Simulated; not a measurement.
# SnO2 — ¹⁷O NMR of the central transition

Cell: a computed structure from the Materials Project (it need not be an observed phase), taken as it stands.

```
Sn O
1.0
     9.33468    0.00000    0.00000
     0.00000    3.22457    0.00000
     0.00000    0.00000   11.35355
Sn O
8 16
Direct
  0.41264 0.75000 0.60270
  0.08736 0.25000 0.10270
  0.91264 0.75000 0.89730
  0.58736 0.25000 0.39730
  0.55243 0.25000 0.88302
  0.44757 0.75000 0.11698
  0.05243 0.25000 0.61698
  0.94757 0.75000 0.38302
  0.92099 0.75000 0.57125
  0.07901 0.25000 0.42875
  0.42099 0.75000 0.92875
  0.57901 0.25000 0.07125
  0.03356 0.75000 0.21389
  0.96644 0.25000 0.78611
  0.53356 0.75000 0.28611
  0.46644 0.25000 0.71389
  0.61569 0.75000 0.51306
  0.38431 0.25000 0.48694
  0.11569 0.75000 0.98694
  0.88431 0.25000 0.01306
  0.80455 0.25000 0.35219
  0.19545 0.75000 0.64780
  0.69545 0.75000 0.85220
  0.30455 0.25000 0.14780
```

Atoms are numbered from 1 in the order listed; like atoms form one site, named after its first atom.

Computed with an electronic-structure code: DFT, r2SCAN, plane waves and PAW (field gradients read without the response of the frozen cores, which leaves them typically 4 to 6 % off), scalar-relativistic, 500 eV cutoff, Γ-centred 3×6×2 k-points, Fermi–Dirac smearing 0.02 eV.

¹⁷O has I = 5/2 and Q = -25.58 mb (Pyykkö 2018); at 21.1 T its Larmor frequency is ν₀ = 121.8 MHz. Only the quadrupole interaction is simulated: positions count from each site's isotropic chemical shift, and J coupling is left out, as are shift anisotropy and dipolar coupling, which fast spinning averages.

(1) Simulate the second-order pattern (fast magic-angle spinning, Gaussian broadening 0.3 kHz) of site O13 (3 Sn at 2.08–2.11 Å).

Answers

(1) The calculation gives C_Q = 7.19 MHz and η = 0.08, so ν_Q = 1.08 MHz and the centre of gravity lies at -21.0 ppm (-2.55 kHz).

```tsv
offset (kHz)	height
-6.642	0
-6.441	2
-6.241	5
-6.041	6
-5.841	6
-5.640	6
-5.440	6
-5.240	7
-5.039	7
-4.839	7
-4.639	7
-4.439	8
-4.238	19
-4.038	58
-3.838	81
-3.637	66
-3.437	53
-3.237	47
-3.037	44
-2.836	43
-2.636	43
-2.436	43
-2.235	44
-2.035	46
-1.835	49
-1.635	54
-1.434	63
-1.234	85
-1.034	100
-0.833	62
-0.633	13
-0.433	1
```

At O13 V_zz stands upright on the plane through its three neighbours (within 4°).

At this cell the r2SCAN pressure is -7 GPa, so with r2SCAN the cell would shrink if it were relaxed. The entry's cell may itself be off. The largest force is 0.5 eV/Å, so the atoms aren't at the calculated equilibrium and relaxing them would move these values. Without spin–orbit coupling (the program notes it for Sn) the gradients can shift by some per cent, and by up to a factor of two, as the program warns.

Hardware: 1 thread of Intel Xeon Platinum 8488C (Sapphire Rapids) (x86_64; 16 cores open to the job, memory cap 3.0 GiB, no GPU), a shared host with a load of 0.2 a core. Wall time 86 s, CPU time 86 s, peak memory 1.6 GiB.
